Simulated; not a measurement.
Two inputs for K₂AlPCO₇

Cell: a computed structure from the Materials Project (it need not be an observed phase).

Space group P2_1/m (No. 11); a = 5.4047, b = 6.5192, c = 9.5011 Å, β = 90.17°.

| site | Wyckoff | site symmetry | x | y | z |
| --- | --- | --- | --- | --- | --- |
| K | 4f | 1 | 0.2441 | 0.4714 | 0.7566 |
| Al | 2e | m | 0.7657 | 0.7500 | 0.6424 |
| P | 2e | m | 0.7328 | 0.2500 | 0.5623 |
| C | 2e | m | 0.7291 | 0.7500 | 0.8910 |
| O11 | 2e | m | 0.2958 | 0.2500 | 0.9795 |
| O12 | 2e | m | 0.9400 | 0.7500 | 0.8234 |
| O13 | 2e | m | 0.5449 | 0.7500 | 0.7996 |
| O14 | 4f | 1 | 0.7629 | 0.4443 | 0.6515 |
| O16 | 2e | m | 0.0699 | 0.7500 | 0.5544 |
| O17 | 2e | m | 0.4693 | 0.2500 | 0.4978 |

One atom of each set is listed.

Reference run. Computed with an electronic-structure code: DFT, PBE, plane waves and PAW, scalar-relativistic, 420 eV cutoff, Γ-centred 4×4×3 k-points, Fermi–Dirac smearing 0.02 eV.

(1) The input is changed as follows: `basis.ecutwfc`: not typed → 22.0 Ry. What happens to V_zz (10²¹ V/m²) and η?

Answers

(1) 

```tsv
site	V_zz reference	η reference	V_zz changed	η changed
K	-1.67	0.91	-1.65	0.91
Al	2.00	0.19	1.99	0.19
P	-2.28	0.18	-2.31	0.18
C	2.32	0.47	2.00	0.40
O11	-12.58	0.68	-12.12	0.71
O12	11.48	0.37	11.11	0.36
O13	11.93	0.28	11.55	0.28
O14	10.14	0.12	9.71	0.12
O16	10.67	0.24	10.15	0.24
O17	10.85	0.34	10.34	0.35
```

The largest change of V_zz is on O16, from 10.67 to 10.15. In per cent, |V_zz| changes by -1 on K, 0 on Al, +1 on P, -14 on C, -5 to -3 on O (all sites that start above 0.5). SCF iterations: 8 and 9. New warnings: cutoff below recommended. In the changed run the cutoff of 299 eV lies below the one recommended for these PAW files, so its values aren't converged ones.

On the reference run: The largest force is 0.6 eV/Å, so the atoms aren't at the calculated equilibrium and relaxing them would move these values.

Run times: of two timed runs behind this (inputs of 24 atoms), the shorter took 40 s of wall time and the longer 61 s, on one thread of Arm Neoverse V2. Launch command: `dft run input.yaml --threads 1 --pin off --max-ram 2560MiB --backend cpu --events-out ev --progress --plain --runs-dir out`. The hosts were shared, and the program was a development build.
